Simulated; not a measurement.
# Two states of Ca2CuCl2O2

```xyz
14
Lattice="-1.9550 1.9550 7.5978 1.9550 -1.9550 7.5978 3.9100 3.9100 -15.1955" Properties=species:S:1:pos:R:3 pbc="T T T"
Cu    0.0000    0.0000    7.5978
Cu    1.9550    1.9550    0.0000
Cl    0.0000    0.0000    4.8228
Cl    1.9550    1.9550   -2.7750
Cl    0.0000    0.0000   10.3728
Cl    1.9550    1.9550    2.7750
Ca    0.0000    0.0000    1.5855
Ca    1.9550    1.9550   -6.0123
Ca    0.0000    0.0000   13.6100
Ca    1.9550    1.9550    6.0123
O     0.0000    1.9550    0.0000
O     1.9550    3.9100   -7.5978
O     1.9550    0.0000    0.0000
O     3.9100    1.9550   -7.5978
```

Method: PBE, with U_eff = 1.98 eV on Cu d (atomic projectors); PAW, plane waves to 420 eV, 6×6×3 Γ-centred mesh, fermi-dirac occupations (width 0.1 eV), atoms fixed.

State A: no moments (no spin polarisation). State B: Cu1 up, Cu2 down (collinear spin).

Task: Which state is lower, and how do they differ?

Result: State B is lower by 3.8 meV an atom at zero smearing; in free energy at this smearing B lies -2.3 meV an atom from A. So small a gap isn't resolved on this mesh where a state is a metal.

| state | free energy (meV/atom) | largest moment in a small sphere (μB) | net moment (μB/cell) | gap on mesh (eV) | pressure (GPa) | largest force (eV/Å) |
| --- | --- | --- | --- | --- | --- | --- |
| A | 2.3 | 0.00 | 0.00 | metal | -0.9 | 0.11 |
| B | 0.0 | 0.34 | 0.00 | 0.22 | -0.8 | 0.13 |

Origin: a database entry at a rescaled volume. Caveats: the k mesh is coarse if the cell is a metal; the gap is not wide against the smearing.

Time and hardware: of two timed runs behind this (inputs of 14 atoms), the shorter needed 64 s of wall time and the longer 2.3 min, on 2 threads (processor not recorded). The program was a development build.
